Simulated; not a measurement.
Mo3S4: Mo-97 nuclear quadrupole resonance

Cell: a COD entry, atoms as given.

Space group R-3:H (No. 148); a = 9.2000, c = 10.8800 Å, γ = 120.00°.

```csv
site,Wyckoff,site symmetry,x,y,z
Mo,18f,1,0.8233,0.8392,0.3896
S7,6c,3.,0.0000,0.0000,0.2171
S9,18f,1,0.9684,0.6817,0.4185
```

One atom of each set is listed; the run and its k-mesh use a cell of 14 atoms with edges of 6.43, 6.43, 6.43 Å.

Level of theory: DFT, PBE, plane waves and PAW, scalar-relativistic, 420 eV cutoff, Γ-centred 5×5×5 k-points, Fermi–Dirac smearing 0.02 eV.

Mo-97: I = 5/2, Q = 255.0 mb (year-2017 value). Static lattice, zero field.

Question: Predict the zero-field Mo-97 lines of each site.

Answer: For I = 5/2 and η = 0 the lines are 3|C_Q|/20 and twice that; η pulls their ratio below 2. At large η the states mix, and weaker lines appear at sums of the main ones; lines under 5 % of the strongest are left out.

```tsv
site	atoms	V_zz (10²¹ V/m²)	C_Q (MHz)	η	line frequencies (MHz)
Mo	6	2.28	14.0	0.76	3.15, 3.86, 7.01
```

Question: And for ⁹⁵Mo (I = 5/2, Q = -22.00 mb) on Mo?

Answer: C_Q scales with Q to -1.21 MHz, with lines at 0.271, 0.333, 0.605 MHz.

The largest force is 0.3 eV/Å, so the atoms aren't at the calculated equilibrium and relaxing them would move these values. The run finds no gap above 0.1 eV (a metal, or nearly one), so the gradients can move by 10 % or more with the k-mesh. Without spin–orbit coupling (the program notes it for Mo) the gradients can shift by some per cent, and by up to a factor of two, as the program warns.

The run behind this (14 atoms in its input) needed 17 s (wall time) on 4 threads of Intel Xeon Platinum 8259CL (Skylake/Cascade Lake), with a peak memory of 1 GiB. The command was `dft run input.yaml --threads 4 --pin off --max-ram 8192MiB --backend cpu --events-out ev --progress --plain --runs-dir out`. The host was shared with other jobs. The program was a development build.
